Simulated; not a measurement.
The system is LaGe3Ir.

```
CELL_PARAMETERS angstrom
-2.22362 2.22362 5.05176
2.22362 -2.22362 5.05176
2.22362 2.22362 -5.05176
ATOMIC_POSITIONS crystal
Ir 0.23877 0.23877 0.00000
La 0.57853 0.57853 0.00000
Ge 0.00049 0.00049 0.00000
Ge 0.84263 0.34263 0.50000
Ge 0.34263 0.84263 0.50000
```

The cell is a database's computed one.

```yaml
Program: an electronic-structure code
Task: relaxation of cell and atoms
Functional: PBEsol
Dispersion: D4
Potentials_or_basis: built-in PAW
Cutoff: "420 eV (not typed: the program's choice for these potentials)"
k_mesh: 8 × 8 × 8
Occupations: fermi-dirac, width 0.05 eV
Spin: no spin polarisation
```

At the start: volume 19.98 Å³/atom.

**Question.** Where does the relaxation end?

**Answer.** It ends after 5 steps and the volume is 19.20 Å³/atom (-3.9 %); space group I4mm (No. 107, to 0.05 Å).

Step by step:
```csv
step,energy change (eV),largest force (eV/Å),volume (Å³)
1,0.0000,0.0410,99.91
2,-0.0361,0.0790,93.74
3,-0.0572,0.0154,96.15
4,-0.0574,0.0057,95.99
5,-0.0566,0.0059,95.99
```

Final structure:
```cif
data_structure
_symmetry_space_group_name_H-M 'P 1'
_symmetry_Int_Tables_number 1
_cell_length_a 5.8774
_cell_length_b 5.8774
_cell_length_c 5.8774
_cell_angle_alpha 136.200
_cell_angle_beta 136.200
_cell_angle_gamma 63.672
_cell_volume 95.99
loop_
_atom_site_label
_atom_site_type_symbol
_atom_site_fract_x
_atom_site_fract_y
_atom_site_fract_z
_atom_site_occupancy
Ir1 Ir 0.23739 0.23739 0.00000 1
La1 La 0.57977 0.57977 0.00000 1
Ge1 Ge 0.99890 0.99890 0.00000 1
Ge2 Ge 0.84349 0.34349 0.50000 1
Ge3 Ge 0.34349 0.84349 0.50000 1
```

Caveat: the plane-wave basis is chosen anew once the cell has moved, so the energies of steps on either side of that aren't comparable; pairwise dispersion overbinds metals, which lowers pressure and volume; the PAW data sets come from PBE, with cores solved anew for the run's functional, which leaves a small shift of forces and pressure.

Time and hardware: a run of the PBEsol+D4 cell relaxation behind this (5 atoms in its input) took 2.1 min of wall time on one thread of Intel Xeon at 2.3 GHz, with a peak memory of 0.57 GiB. Command: `dft run input.yaml --threads 1 --pin off --max-ram 3584MiB --backend cpu --events-out ev --progress --plain --runs-dir out`. The host was shared with other jobs. The program was a development build.
